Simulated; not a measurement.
## Two runs on GdSe

Structure from Materials Project entry mp-510404 (possibly hypothetical), not relaxed further. The listed cell was then made from it by scaling, straining or moving an atom.

First run: DFT, r2SCAN, PAW with the program's default frozen-core files, scalar-relativistic.

Command: `dft run input.yaml --threads 1 --pin off --max-ram 3072MiB --backend cpu --events-out ev --progress --plain --runs-dir out` The run took 71 s on 1 thread of AMD EPYC 9R45 96-Core Processor (Zen 5), with other jobs on the host, peak memory 0.98 GiB.

```yaml
crystal:
  lattice:
    - [0.0, 2.9115606761, 2.9115606761]
    - [2.9115606761, 0.0, 2.9115606761]
    - [2.9115606761, 2.9115606761, 0.0]
  atoms:
    - { symbol: Gd, position: [-0.0051518761, 0.0051518761, 0.0051518761], spin: 7.0 }
    - { symbol: Se, position: [0.5, 0.5, 0.5] }
magnetization:
  spin_polarized: true
kpoints:
  mp_grid: { grid: [12, 12, 12] }
scf:
  occupations: { method: fermi_dirac, width: 0.05 }
hamiltonian:
  xc: r2scan
  pseudopotentials: { kind: paw }
output:
  forces: true
  stress: true
  eigenvalues: true
  efg: { contact_densities: true }
  write_density: true
  write_potential: true
  elf: true
  volumetric_format: npy
```

Result: converged; pressure -0.01 GPa; largest force 0.196 eV/Å; moment 7.07 μB; 18 SCF iterations.

Semilocal functionals without a Hubbard term describe localised f shells poorly; where the shell is localised, the real material differs.

No spin–orbit coupling, which matters for the heavy atoms here.

The input is then changed:

```diff
@@ -12,7 +12,7 @@
   mp_grid: { grid: [12, 12, 12] }
 scf:
-  occupations: { method: fermi_dirac, width: 0.05 }
+  occupations: { method: gaussian, width: 0.005 }
 hamiltonian:
-  xc: r2scan
+  xc: lda
   pseudopotentials: { kind: paw }
 output:
@@ -21,7 +21,3 @@
   eigenvalues: true
   efg: { contact_densities: true }
-  write_density: true
-  write_potential: true
-  elf: true
-  volumetric_format: npy
```

(1) What does the second run give?

Results:

(1) It converged; pressure -4.57 GPa; largest force 0.183 eV/Å; moment 6.76 μB; 12 SCF iterations.
